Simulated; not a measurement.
## Deforming Ga2Cu

```yaml
crystal:
  lattice:
    - [2.83000, 0.00000, 0.00000]
    - [0.00000, 2.83000, 0.00000]
    - [0.00000, 0.00000, 5.83900]
  atoms:
    - { symbol: Ga, position: [0.50000, 0.50000, 0.29500] }
    - { symbol: Ga, position: [0.50000, 0.50000, 0.70500] }
    - { symbol: Cu, position: [0.00000, 0.00000, 0.00000] }
```

Atoms are numbered in the order listed.

The geometry is COD entry 1524302, unchecked; take it as a test cell.

Theory: DFT, PBEsol, all-electron LAPW, scalar-relativistic.

Settings: a Γ-centred 14×14×7 k mesh, Fermi–Dirac smearing of 0.08 eV, basis error target 1 meV/atom, no spin polarisation.

The unchanged cell is at -3.62 GPa.

In a metal, stresses and small energies carry noise from the k mesh.

x, y and z are the Cartesian axes of the cell as listed; fractional coordinates follow a strain, and an engineering shear is twice the off-diagonal strain component.

Task: One change gave: energy change under 1 meV/atom; stress change (xx, yy, zz, yz, xz, xy) 0.02, 0.02, 0.05, -0.48, -0.48, -0.44 GPa, compression positive; change of the force on Ga2 (0.011, 0.011, -0.003) eV/Å. Which change was it?
A. equal xy, yz and zx engineering shear strains of -2 %
B. equal xy, yz and zx engineering shear strains of +2 %
C. equal xy, yz and zx engineering shear strains of +1 %
D. equal xy, yz and zx engineering shear strains of -1 %

Result: C. For equal xy, yz and zx engineering shear strains of -2 %: energy change +3 meV/atom; stress change (xx, yy, zz, yz, xz, xy) 0.07, 0.07, 0.21, 1.02, 1.02, 0.91 GPa, compression positive; change of the force on Ga2 (-0.030, -0.030, -0.011) eV/Å. For equal xy, yz and zx engineering shear strains of -1 %: energy change under 1 meV/atom; stress change (xx, yy, zz, yz, xz, xy) 0.02, 0.02, 0.05, 0.50, 0.50, 0.46 GPa, compression positive; change of the force on Ga2 (-0.014, -0.014, -0.003) eV/Å. For equal xy, yz and zx engineering shear strains of +2 %: energy change +3 meV/atom; stress change (xx, yy, zz, yz, xz, xy) 0.06, 0.06, 0.19, -0.93, -0.93, -0.83 GPa, compression positive; change of the force on Ga2 (0.021, 0.021, -0.010) eV/Å.

Time and hardware: 5 timed runs behind this (inputs of 3 atoms) needed 91 s to 5 min of wall time each (median 4.8 min), on one thread of Arm Neoverse V1 or Arm Neoverse V2. Launch command: `dft run input.yaml --threads 1 --pin off --max-ram 4096MiB --backend cpu --events-out ev --progress --plain --runs-dir out`. The hosts were shared with other jobs. The program was a development build.
